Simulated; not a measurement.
# Spin spirals in MnBr$_{2}$ — the program, plane waves and PAW

Space group P-3m1 (No. 164), 3 atoms in the cell of the first input below: a = 3.821 Å, b = 3.821 Å, c = 6.187 Å, α = 90.00°, β = 90.00°, γ = 120.00°.

The structure is a measured one, not always of the ambient phase, with its volume kept and shape and atoms relaxed (pressure 1.9 GPa with this functional, without spin–orbit coupling). Functional: PBE.

Each state is solved self-consistently from atoms in the crystal's own cell, by the generalised Bloch theorem and without spin–orbit coupling. One of the inputs (q = (0.500, 0.000, 0.000)); the others differ in the wave vector alone:

```yaml
crystal:
  lattice:
    - [3.8210018756, 0.0, 0.0]
    - [-1.9105009378, 3.3090846922, 0.0]
    - [0.0, 0.0, 6.1867592214]
  atoms:
    - { symbol: Mn, position: [0.0, 0.0, 0.0], spin: 4.85, spin_axis: [1.0, 0.0, 0.0] }
    - { symbol: Br, position: [0.3333333333, 0.6666666667, 0.2447770216] }
    - { symbol: Br, position: [0.6666666667, 0.3333333333, 0.7552229784] }
basis:
  ecutwfc: 420
  ecutrho_ratio: 4
kpoints:
  mp_grid: { grid: [10, 10, 6] }
hamiltonian:
  xc: pbe
scf:
  occupations: { method: gaussian, width: 0.05 }
output:
  forces: true
  stress: false
  eigenvalues: true
  populations: true
magnetization:
  noncollinear: true
  spin_orbit: false
  spin_spiral: { q: [0.5, 0.0, 0.0] }
```

```bash
dft run input.yaml --threads 4 --pin off --max-ram 9216MiB --backend cpu --events-out ev --progress --plain --runs-dir out
```

Time: 96 s on 4 threads of Arm Neoverse V2, with other jobs on the host, peak memory 1.1 GiB.

Question: Rank these by energy, lowest first (extrapolated to zero smearing, counted from the spiral at q = 0, meV per cell).
A. q = (0.375, 0.000, 0.000)
B. q = (0.000, 0.000, 0.000)
C. q = (0.333, 0.333, 0.000)
D. q = (0.000, 0.000, 0.500)
E. q = (0.167, 0.167, 0.000)
F. q = (0.500, 0.000, 0.000)
G. q = (0.250, 0.000, 0.000)
H. q = (0.000, 0.000, 0.250)
I. q = (0.125, 0.000, 0.000)

Answer: C (-23.93), F (-20.97), A (-19.70), E (-16.96), G (-14.29), I (-5.09), D (-4.26), H (-2.15), B (0.00).

```tsv
order	meV per cell	largest spin moment, Gaussian weights (μB)	gap on the mesh (eV)
q = (0.000, 0.000, 0.000)	0.00	4.15	1.39
q = (0.500, 0.000, 0.000)	-20.97	4.12	1.70
q = (0.333, 0.333, 0.000)	-23.93	4.11	1.91
q = (0.000, 0.000, 0.500)	-4.26	4.15	1.45
q = (0.250, 0.000, 0.000)	-14.29	4.13	1.53
q = (0.167, 0.167, 0.000)	-16.96	4.12	1.67
q = (0.000, 0.000, 0.250)	-2.15	4.15	1.41
q = (0.125, 0.000, 0.000)	-5.09	4.14	1.43
q = (0.375, 0.000, 0.000)	-19.70	4.12	1.61
```

The spin moment changes by 1 % over these states. Differences under about 1 meV may lie within the mesh error, so those places of the ranking aren't settled.

Caveats: each run may end in a state that is not the lowest; only the orders listed are compared, and the order found in nature may be another, or none; without a Hubbard U the exchange between localised 3d moments comes out too strong.

Antiferromagnetic coupling within the layers dominates. The 120° arrangement at q = (0.333, 0.333, 0.000) lies lowest, while reversing alternate layers gains only 4.26 meV per cell. High-spin Mn²⁺ has a half-filled d shell, so virtual hopping between neighbours is blocked for parallel spins and favours antiparallel ones. A triangular net cannot make every pair antiparallel, and the 120° pattern is the usual compromise. Nearest-neighbour exchange alone would give the spiral at q = (0.250, 0.000, 0.000) less of the total gain than computed, which suggests that antiferromagnetic coupling to more distant neighbours also contributes.

The 120° minimum disagrees with the double-stripe order known for MnBr₂ at low temperature and ambient pressure, whose in-plane period corresponds to q = (0.250, 0.000, 0.000). Probably the functional makes the d states too diffuse and so misjudges the balance between near and distant exchange. Single spirals also cannot show whether anisotropy or higher-order exchange would favour collinear stripes over a spiral of the same period.
